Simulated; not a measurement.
A plane-wave DFT run (scalar-relativistic PAW potentials unless the input names others): input and command.

```yaml
crystal:
  lattice:
    - [3.6350197006, 0.0, 0.0]
    - [-1.8175098503, 3.148019404, 0.0]
    - [0.0, 0.0, 5.7227454322]
  atoms:
    - { symbol: Zr, position: [0.0, 0.0, -0.0262111956] }
    - { symbol: S, position: [0.3333333333, 0.6666666667, 0.2552453883] }
    - { symbol: S, position: [0.6666666667, 0.3333333333, 0.7447546117] }
basis:
  ecutwfc: 420
kpoints:
  mp_grid: { grid: [12, 12, 6] }
hamiltonian:
  xc: pbe
  dispersion: d3bj
  pseudopotentials: { kind: paw_fr }
scf:
  occupations: { method: gaussian, width: 0.05 }
output:
  forces: true
  eigenvalues: true
  stress: true
magnetization:
  noncollinear: true
  spin_orbit: true
```

```bash
dft run input.yaml --threads 2 --pin off --max-ram 5120MiB --backend cpu --events-out ev --progress --plain --runs-dir out
```

Abridged log:
```
Pseudopotentials: kind: paw_fr
Pseudopotential: Zr, paw_fr, valence charge 12, recommended cutoff 420 eV (normal)#standard-fr
Pseudopotential: S, paw_fr, valence charge 6, recommended cutoff 420 eV (normal)#standard-fr
Functional definition: PBE
non-collinear run that drives no moment, with spin-orbit: no starting moment large enough to seed its density (crystal.atoms[].spin), no starting occupations that ask for one, no magnetisation constraint and no magnetic field, so the semilocal B_xc is pinned to zero
Crystal: 3 atoms, lattice volume = 65.486 Å³
Basis set: ecut = 420 eV, 1255 PW (Γ), exchange–correlation on 50×50×80 points (8 copies of the dense FFT grid, shifted against one another)
Bands: 32, of which v1, the nominal top of the filled ones, is band 24 counted from 1 (23 counted from 0)
Symmetry: 6 space group operations + 6 with time reversal
Magnetic group: BNS 156.50 (UNI 1280), of the structure as read, at distance tolerance 4.0e-5 Å
k-points: 100 of 864 (time reversal used)
Projection manifold: j_resolved (fully-relativistic pseudo-atomic orbitals)
Initial density: superposition of atomic densities (chi_scale 0.1, normalization cell, long waves kept (reshape's long-wave potential 0.05 eV rms))
Initial wavefunctions: pseudopotential atomic-orbital guess
Functional: x = pbe(κ = 0.804, μ = 0.21951497), c = pbe(β = 0.06672455)
SCF iter   1: F=—  HF=-5995.586527 eV  |F-HF|=—  |Δ(HF+E_count)|=         —  Δρ=5.06e-2  dr2=5.84e0  dr2_m=0.00e0 (ungated) ethr=3.10e-3  |M|=0.00e0 ∫|m|=0.00e0 μB  |m|>n=0.0e0 m-floor=0.0e0 τ_xc=0.0e0  β_m=0.30  ⟨swp⟩=7.8  Hψ=16491  notcnv=0
spin=Noncollinear: Resta preconditioning applied to the charge; magnetization (m_x, m_y, m_z) channels mix plain (no charge-response kernel on spin).
SCF iter   2: F=—  HF=-5994.803105 eV  |F-HF|=—  |Δ(HF+E_count)|=   7.83e-1  Δρ=3.06e-2  dr2=1.89e0  dr2_m=0.00e0 (ungated) ethr=3.10e-3  |M|=0.00e0 ∫|m|=0.00e0 μB  |m|>n=0.0e0 m-floor=0.0e0 τ_xc=0.0e0  β_m=0.48  ⟨swp⟩=2.7  Hψ=5423  notcnv=0  defer=202
SCF iter   3: F=—  HF=-5994.395659 eV  |F-HF|=—  |Δ(HF+E_count)|=   4.07e-1  Δρ=1.07e-2  dr2=1.65e-1  dr2_m=0.00e0 (ungated) ethr=3.10e-3  |M|=0.00e0 ∫|m|=0.00e0 μB  |m|>n=0.0e0 m-floor=0.0e0 τ_xc=0.0e0  β_m=0.58  ⟨swp⟩=2.2  Hψ=4846  notcnv=0  defer=202
SCF iter   4: F=—  HF=-5994.368719 eV  |F-HF|=—  |Δ(HF+E_count)|=   2.69e-2  Δρ=4.03e-3  dr2=1.21e-2  dr2_m=0.00e0 (ungated) ethr=6.89e-4  |M|=0.00e0 ∫|m|=0.00e0 μB  |m|>n=0.0e0 m-floor=0.0e0 τ_xc=0.0e0  β_m=0.79  ⟨swp⟩=2.0  Hψ=5138  notcnv=0  defer=200
SCF iter   5: F=—  HF=-5994.372134 eV  |F-HF|=—  |Δ(HF+E_count)|=   3.42e-3  Δρ=7.54e-4  dr2=5.71e-4  dr2_m=0.00e0 (ungated) ethr=5.02e-5  |M|=0.00e0 ∫|m|=0.00e0 μB  |m|>n=0.0e0 m-floor=0.0e0 τ_xc=0.0e0  β_m=0.90  ⟨swp⟩=2.2  Hψ=4659  notcnv=0  defer=200
SCF iter   6: F=—  HF=-5994.372783 eV  |F-HF|=—  |Δ(HF+E_count)|=   6.49e-4  Δρ=2.35e-4  dr2=5.07e-5  dr2_m=0.00e0 (ungated) ethr=2.38e-6  |M|=0.00e0 ∫|m|=0.00e0 μB  |m|>n=0.0e0 m-floor=0.0e0 τ_xc=0.0e0  β_m=0.93  ⟨swp⟩=2.0  Hψ=4428  notcnv=0  defer=200
SCF iter   7: F=—  HF=-5994.372842 eV  |F-HF|=—  |Δ(HF+E_count)|=   5.88e-5  Δρ=5.93e-5  dr2=3.74e-6  dr2_m=0.00e0 (ungated) ethr=2.11e-7  |M|=0.00e0 ∫|m|=0.00e0 μB  |m|>n=0.0e0 m-floor=0.0e0 τ_xc=0.0e0  β_m=0.96  ⟨swp⟩=2.0  Hψ=4663  notcnv=0  defer=200
SCF iter   8: F=—  HF=-5994.372847 eV  |F-HF|=—  |Δ(HF+E_count)|=   4.48e-6  Δρ=1.82e-5  dr2=3.27e-7  dr2_m=0.00e0 (ungated) ethr=1.56e-8  |M|=0.00e0 ∫|m|=0.00e0 μB  |m|>n=0.0e0 m-floor=0.0e0 τ_xc=0.0e0  β_m=0.98  ⟨swp⟩=2.0  Hψ=4370  notcnv=0  defer=200
SCF iter   9: F=-5994.372847 eV  HF=-5994.372847 eV  |F-HF|=1.42e-8  |Δ(HF+E_count)|=   7.08e-7  Δρ=3.89e-6  dr2=1.22e-8  dr2_m=0.00e0 (ungated) ethr=4.17e-10  |M|=0.00e0 ∫|m|=0.00e0 μB  |m|>n=0.0e0 m-floor=0.0e0 τ_xc=0.0e0  ⟨swp⟩=11.1  Hψ=14481  notcnv=0
SCF 1 converged in 9 iterations: F = -5994.372847 eV  dr2 = 1.22e-8
SCF converged after 9 iterations
Magnetization: |M| = 0.0000 μB, M = (+0.0000, +0.0000, +0.0000) μB
Absolute magnetization: 0.0000 μB (∫|m|)
  site 0: m = (+0.0000, +0.0000, +0.0000) μB, |m| = 0.0000 μB  (R = 1.02 Å)
  site 1: m = (+0.0000, +0.0000, +0.0000) μB, |m| = 0.0000 μB  (R = 1.09 Å)
  site 2: m = (+0.0000, +0.0000, +0.0000) μB, |m| = 0.0000 μB  (R = 1.02 Å)
Free energy (F): -5994.372847 eV
Harris-Foulkes:  -5994.372847 eV  (|F-HF|=1.42e-8)
Internal energy: -5994.372847 eV  (E = F + TS)
E sigma→0 (E₀):  -5994.372847 eV
Fermi energy:    8.153698 eV
  E_disp       = -1.089870  (pairwise vdW)
--- Forces (eV/Å), atoms counted from 1 ---
  atom   1  Zr     0.00000000     0.00000000     2.17495713
  atom   2  S      0.00000000     0.00000000    -1.03554843
  atom   3  S      0.00000000     0.00000000    -1.13939507
--- Stress (GPa, compression-positive) ---
        1.158015       0.000000       0.000000
        0.000000       1.158015       0.000000
        0.000000       0.000000      -0.539505
  P = ⅓ Tr σ = 0.5922 GPa (5.922 kbar)
```

Apart from outputs and empty bands, the input differs from a reference run on usual settings in hamiltonian.pseudopotentials: not typed → {"kind": "paw_fr"}; magnetization: not typed → {"noncollinear": true, "spin_orbit": true}. The reference, at the same geometry (not necessarily relaxed), gave pressure 0.60 GPa, largest force 2.175 eV/Å, gap on the mesh 0.84 eV. This run converged in 9 SCF iterations (reference: 6) with a total energy on another zero (with these potentials totals step by a constant when spin–orbit coupling is switched, so their difference is no spin–orbit energy), pressure 0.59 GPa, largest force 2.175 eV/Å, gap on the mesh 0.81 eV.

It took 26 s on 2 threads of AMD EPYC 7R43 64-Core Processor (Zen 3) (shared host), peak memory 0.77 GiB.